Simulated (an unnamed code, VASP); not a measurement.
# Two plane-wave programs on Li

```xyz
1
Lattice="0.0000 2.2020 2.2020 2.2020 0.0000 2.2020 2.2020 2.2020 0.0000" Properties=species:S:1:pos:R:3 pbc="T T T"
Li    0.0000    0.0000    0.0000
```

This isn't the form of Li at room conditions, which is bcc.

Alike in both runs: task relaxation of cell and atoms; functional PBE; dispersion D3(BJ); k mesh 16 × 16 × 16; occupations gaussian, width 0.1 eV; no spin polarisation.

|  | VASP | unnamed code |
| --- | --- | --- |
| version | VASP 6.6.1 | unnamed code |
| potentials or method | VASP PAW PBE potentials, release 64 (Li_sv) | scalar-relativistic, plane waves, PAW |
| plane-wave cutoff (eV) | 600 | 420 |
| valence electrons in the cell | 3 | 3 |

VASP gave:

```
gap on the k mesh at the Fermi level, each at its own relaxed structure (eV) : none
relaxed volume (Å³/atom)                                                     : 17.99
relaxed cell length with the largest relative difference (Å)                 : 2.941
energy change over the relaxation (meV/atom)                                 : -24
```

What did the unnamed code give for the same quantities?

gap on the k mesh at the Fermi level, each at its own relaxed structure (eV): none; relaxed volume (Å³/atom): 18.22; relaxed cell length with the largest relative difference (Å): 2.954; energy change over the relaxation (meV/atom): -21.

A gap of «none» marks a metal or a gap that the smearing closes.

Caveats: the cutoff is under 1.25 times the usual one of these potentials, so pressure, stress and relaxed cells hold a basis-set (Pulay) error (VASP); the volume moved by over 15 %; the volume moved by -16 % from the deposited cell, more than functionals usually miss; pairwise dispersion overbinds metals, which lowers pressure and volume.
